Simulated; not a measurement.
**CdSnF₆, settings compared**

Run with:

```bash
dft run input.yaml --threads 1 --pin off --max-ram 2560MiB --backend cpu --events-out ev --progress --plain --runs-dir out
```

Input:

```yaml
crystal:
  lattice:
    - [5.380495, 0.0, 0.0]
    - [-2.690248, 4.659649, 0.0]
    - [0.0, -3.106429, 4.832757]
  atoms:
    - { symbol: F, position: [0.421, 0.23, 0.249] }
    - { symbol: F, position: [0.019, 0.44, 0.249] }
    - { symbol: F, position: [0.809, 0.828, 0.249] }
    - { symbol: F, position: [0.579, 0.77, 0.751] }
    - { symbol: F, position: [0.981, 0.56, 0.751] }
    - { symbol: F, position: [0.191, 0.172, 0.751] }
    - { symbol: Cd, position: [0.5, 0.0, 0.5] }
    - { symbol: Sn, position: [0.0, 0.0, 0.0] }
  symmetry: { tolerance: 0.0003 }
kpoints:
  mp_grid: { grid: [5, 5, 5], shift: [0, 0, 0] }
magnetization:
  spin_polarized: false
scf:
  occupations: { method: fermi_dirac, width: 0.0833 }
hamiltonian:
  pseudopotentials: { kind: paw }
  xc: r2scan
basis:
  ecutwfc: 500
output:
  forces: true
  stress: true
  eigenvalues: true
```

Origin of the cell: a database entry, scaled a little.

Output of this run (shortened):

```
SCF iter   1: F=—  HF=-19167.674354 eV  Δρ=1.09e-2  dr2=1.33e-1  dr2_τ=2.00e-1  defer=20
SCF iter   2: F=—  HF=-19167.731955 eV  Δρ=5.22e-3  dr2=1.47e-2  dr2_τ=3.26e-3  defer=56
SCF iter   3: F=—  HF=-19167.731620 eV  Δρ=2.04e-3  dr2=3.91e-3  dr2_τ=3.84e-4  defer=33
SCF iter   4: F=—  HF=-19167.730932 eV  Δρ=2.86e-4  dr2=6.90e-5  dr2_τ=8.81e-6  defer=33
SCF iter   5: F=—  HF=-19167.731068 eV  Δρ=5.75e-5  dr2=6.25e-6  dr2_τ=4.06e-7  defer=33
SCF iter   6: F=—  HF=-19167.731068 eV  Δρ=1.85e-5  dr2=3.05e-7  dr2_τ=2.65e-8  defer=33
SCF iter   7: F=-19167.731068 eV  HF=-19167.731068 eV  Δρ=6.33e-6  dr2=4.38e-8  dr2_τ=2.19e-9
SCF 1 converged in 7 iterations: F = -19167.731068 eV  dr2 = 4.38e-8
SCF converged after 7 iterations
Free energy (F): -19167.731068 eV
Harris-Foulkes:  -19167.731068 eV  (|F-HF|=1.22e-8)
Internal energy: -19167.731068 eV  (E = F + TS)
E sigma→0 (E₀):  -19167.731068 eV
Fermi energy:    3.514036 eV
--- Per-component energies (eV) ---
  E_band       = -1003.999798
  E_kinetic    = 1927.884553
  E_local      = -8283.471677  (includes V_loc(G=0)·N_el)
  E_nonlocal   = 443.933002
  E_hartree    = 3615.807982
  E_xc         = -1007.657360
  E_vxc        = -1033.363297  (∫ρ·V_xc dr)
  E_paw        = -9498.554167  (= ΣΔE_a)
  E_vpaw       = -1365.372114  (= ΣTr[D̂ρ^β])
  E_aug_tail   = 0.006020  (compensation charges beyond the density's cutoff)
  E_vtau       = 74.751683  (kinetic-family band-sum trace: ∫τ·v_τ [+ j·A + Jᵃ·Aᵃ] dr)
  E_ewald      = -6365.661620
  E_core_change = -0.017800  (= ΣΔE_core)
  E_smearing   = -0.000000  (= −TS)
  Σ components = -19167.731068   (vs F -19167.731068, Δ=0.00e0)
--- Forces (eV/Å), atoms counted from 1 ---
  atom   1  F     -0.758902    -1.088249    -0.658999
  atom   2  F      1.321902    -0.113104    -0.658999
  atom   3  F     -0.563000     1.201353    -0.659000
  atom   4  F      0.758902     1.088249     0.658999
  atom   5  F     -1.321902     0.113104     0.658999
  atom   6  F      0.563000    -1.201353     0.659000
  atom   7  Cd     0.000000    -0.000000     0.000000
  atom   8  Sn     0.000000     0.000000     0.000000
  max |Σ_I F_I| component: 2.22e-16 eV/Å
--- Stress (GPa, compression-positive) ---
      -13.530435       0.000004      -0.000000
       -0.000004     -13.530435       0.000001
       -0.000000       0.000001     -10.126478
  P = ⅓ Tr σ = -12.3958 GPa (-123.958 kbar)
```

The same input was run again with these changes:

1. `kpoints.mp_grid.shift` [0, 0, 0] → [0.5, 0.5, 0.5]
2. `basis.ecutwfc` 500 → "33.1 Ry"
3. `basis.ecutwfc` 500 → "29.4 Ry"; `hamiltonian.xc` r2scan → revpbe; `scf.convergence.dr2_threshold` default → 1.0e-08
4. `crystal.lattice` scaled; `scf.max_iter` default → 80

```csv
run,end,SCF iterations,P (GPa),max force component (eV/Å),moment (μB),ΔE(σ→0) (meV/atom)
base,converged,7,-12.40,1.322,–,0
1,converged,7,-12.40,1.322,–,0.00
2,converged,7,-12.38,1.321,–,1.32
3,converged,8,-4.72,1.010,–,–
4,converged,8,947.33,35.072,–,–
```

Energies are compared only where functional, datasets, charge and starting cell are the same.

Not properties of the system: run 4 (a lattice far too small).

Run 1: the k mesh keeps only part of the crystal's symmetry.
Run 2: the cutoff lies below the datasets' advice.
Run 3: forces of this functional can be a tenth off on datasets made under PBE; the cutoff lies below the datasets' advice.

Time of the base run: 19 s on 1 thread of Arm Neoverse V1 (shared host), peak memory 0.74 GiB, from the program's own first density.
